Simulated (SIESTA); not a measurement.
# Mg5Se under changes of volume

One of the cells (23.944 Å³/atom); the others are scaled copies at fixed shape and fractional positions:

```
CELL_PARAMETERS angstrom
5.45637 -1.73191 0.00000
5.45637 1.73191 0.00000
-2.40632 0.00000 7.60144
ATOMIC_POSITIONS crystal
Se 0.58323 0.58323 0.70353
Mg 0.27959 0.27959 0.67299
Mg 0.95013 0.95013 0.45440
Mg 0.65687 0.65687 0.29167
Mg 0.33964 0.33964 0.10467
Mg 0.02386 0.02386 0.93941
```

The cell comes from a database or a generator and needn't be the stable form of this composition.

| Item | Value |
| --- | --- |
| Program | SIESTA 5.4.2 |
| Functional | PBE |
| Potentials or basis | PseudoDojo 0.4 standard (PBE files) |
| Basis | DZP (energy shift 0.003 Ry; two zetas on semicore shells) |
| Grid cutoff | 800 Ry |
| Energy shift | 0.003 Ry |
| k mesh | 8 × 8 × 4 |
| Occupations | fermi-dirac, width 0.05 eV |
| Spin | no spin polarisation |

```csv
volume (Å³/atom),energy over the lowest point (meV/atom),pressure (GPa),largest force (eV/Å)
22.066,29.43,4.5,0.311
22.536,?,?,?
23.005,9.35,2.4,0.196
23.944,0.71,0.6,0.124
24.414,0.00,-0.1,0.096
24.883,1.41,-0.8,0.081
```

Q: What does the run at 22.536 Å³/atom give?

A: Energy over the lowest point 17.80 meV/atom; pressure 3.4 GPa; largest force 0.242 eV/Å.

Worked out: A Birch-Murnaghan fit of order 3 (a polynomial in V^(-2/3)) to the other rows has its minimum at 24.33 Å³/atom with B0 = V·E''(V) = 38 GPa and B' = 4.2 at fixed shape and positions, which overstates the stiffness. It gives 17.80 meV/atom at 22.536 Å³/atom, against the run's 17.80, and -dE/dV = 3.4 GPa, against 3.4.

Energies are extrapolated to zero smearing.

Caveats: the basis of atomic orbitals isn't converged, which shifts pressures, moduli and gaps; the real-space grid breaks translation symmetry, so forces needn't sum to zero (some runs).

Timing: 6 timed runs behind this (PBE single point; inputs of 6 atoms) needed 2 to 2.2 min of wall time each (median 2.1 min), on one thread of Arm Neoverse V1. Launch command of the longest: `siesta Mg5Se.fdf > Mg5Se.out 2>&1`. The hosts were shared, so the times are rough.
